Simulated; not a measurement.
**YB2: further runs on the relaxed cell**

The task here is to estimate one member of a computed series from the others.

Program: an electronic-structure code. Level of theory: DFT PBE, scalar-relativistic, plane waves, PAW. These are calculated values, not measurements.

1 further run of the same task is left out (set aside as unsound or not needed).

### The structure to begin with

The structure is hexagonal, space group P6/mmm (No. 191). The conventional cell has a = 3.295 Å, b = 3.295 Å, c = 3.860 Å, α = 90.00°, β = 90.00°, γ = 120.00°. Y (site symmetry 6/mmm) has 12 B at 2.71 Å as nearest neighbours. B (site symmetry -6m2) is surrounded by 3 B at 1.90 Å and 6 Y at 2.71 Å.

Structure file:

```
CELL_PARAMETERS angstrom
3.29466 0.00000 0.00000
-1.64733 2.85326 0.00000
0.00000 0.00000 3.86017
ATOMIC_POSITIONS crystal
Y 0.00000 0.00000 0.00000
B 0.33333 0.66667 0.50000
B 0.66667 0.33333 0.50000
```

This cell was relaxed beforehand with the same method: volume 12.10 Å³/atom, gap on the mesh none (metal).

The first run:

input.yaml

```yaml
crystal:
  lattice:
    - [3.2946643323, 0.0, 0.0]
    - [-1.6473321662, 2.8532630087, 0.0]
    - [0.0, 0.0, 3.860174486]
  atoms:
    - { symbol: "Y", position: [0.0, 0.0, 0.0] }
    - { symbol: B, position: [0.3333333333, 0.6666666667, 0.5] }
    - { symbol: B, position: [0.6666666667, 0.3333333333, 0.5] }
basis:
  ecutwfc: 420
kpoints:
  mp_grid: { grid: [15, 15, 12] }
  band_path:
    path:
      - [[0.0, 0.0, 0.0], [0.5, 0.0, 0.0], [0.33333333, 0.33333333, 0.0], [0.0, 0.0, 0.0], [0.0, 0.0, 0.5], [0.5, 0.0, 0.5], [0.33333333, 0.33333333, 0.5], [0.0, 0.0, 0.5]]
      - [[0.5, 0.0, 0.5], [0.5, 0.0, 0.0]]
      - [[0.33333333, 0.33333333, 0.5], [0.33333333, 0.33333333, 0.0]]
    npoints: 14
hamiltonian:
  xc: pbe
scf:
  occupations: { method: gaussian, width: 0.1 }
  n_extra_bands: 7
output:
  forces: true
  stress: true
  eigenvalues: true
  populations: true
  dos: { projected: true, de: 0.02, nscf_kmesh: { grid: [23, 23, 18] } }
  bader: true
  write_density: true
  write_potential: true
  elf: true
  volumetric_format: npy
```

Run with:

```bash
$ dft run input.yaml --threads 1 --pin off --max-ram 2560MiB --backend cpu --events-out ev --progress --plain --runs-dir out
```

Steps of the session up to this table: Static run: bands, density of states and charges; The cell under PBEsol; Relaxing with LDA; Relaxing with PBE+D3(BJ).

One table of the session follows, with a row left open; its other results are not shown here.

It belongs to the step «Relaxed cells side by side». 

```
functional  a (Å)  b (Å)  c (Å)  volume (Å³/atom)
       PBE  3.295  3.295  3.860             12.10
    PBEsol  3.272  3.272  3.826             11.83
       LDA      ?      ?      ?                 ?
PBE+D3(BJ)  3.265  3.265  3.831             11.79
```

Q: Estimate the row for LDA from the others.

As computed: a (Å): 3.245; b (Å): 3.245; c (Å): 3.804; volume (Å³/atom): 11.57. In the column «a (Å)» it is the lowest.

Wall-clock times with 3 atoms in the input, where recorded: PBEsol cell relaxation, 24 s; PBE cell relaxation, 25 s; PBE+D3(BJ) cell relaxation, 25 s; LDA cell relaxation, 26 s; PBE single point, 33 s; PBE single point with spin-orbit coupling, 42 s. They ran on one thread of Arm Neoverse V1 or Arm Neoverse V2. Each time covers all that its run computed. The hosts were shared, and the program was a development build.
